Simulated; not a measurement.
Fe–P: does volume follow composition?

Theory: DFT PBE, scalar-relativistic, plane waves, PAW. All cells share a 420 eV cutoff and Γ-centred k meshes spaced at most about 0.3 Å⁻¹ (about 0.25 or finer for metals, 2π included). Spin is collinear in cells that carry moments; the others ran without spin or lost their moments.

These are the lowest structures computed at each composition that lie within 60 meV/atom of the hull of the phases computed. Formation energies are uncorrected and refer to the elements' standard structures at the same level. The references include black phosphorus.

```tsv
phase	form	source	x(P)	ΔE_f (eV/atom)	V (Å³/atom)
Fe3P	I-4	Materials Project	0.250	-0.36	11.18
Fe2P	Fe2P type, P-62m	Materials Project, matches COD	0.333	-0.47	11.11
FeP	MnP type, Pnma	Materials Project, matches COD	0.500	-0.63	11.34
FeP2	Pnnm	Materials Project	0.667	-0.57	?
FeP4	C2/c	Materials Project, matches COD	0.800	-0.41	14.65
```

**Question.** Fit volume against composition (a straight line in the spirit of Zen's rule, through the compounds alone) and estimate the volume per atom of FeP2.

**Answer.** Over the 4 rows the mean fraction of P is 0.47075 and the mean volume is 12.070 Å³/atom. The sums of products of deviations are S_xx = 0.177 and S_xy = 1.157, so the slope is 1.157/0.177 = 6.537 (r = 0.92, rms misfit 0.58 Å³/atom). At 0.667 the line gives 12.070 + (6.537) × (0.667 − 0.47075) = 13.35 Å³/atom. The computed value is 12.70 Å³/atom, so the line is off by +0.65 Å³/atom, no more than the largest miss among the fitted rows (0.92 Å³/atom). Series like this were kept mostly where the rows, the open one included, follow a line; many others don't. Its cell: Pnnm (No. 58), a = 4.959 Å, b = 5.643 Å, c = 2.723 Å.

The reference form of P is held partly by dispersion forces, which this level lacks. Another magnetic order may lie lower. Some candidate types were left out of the draw beforehand, so a known form may be missing.
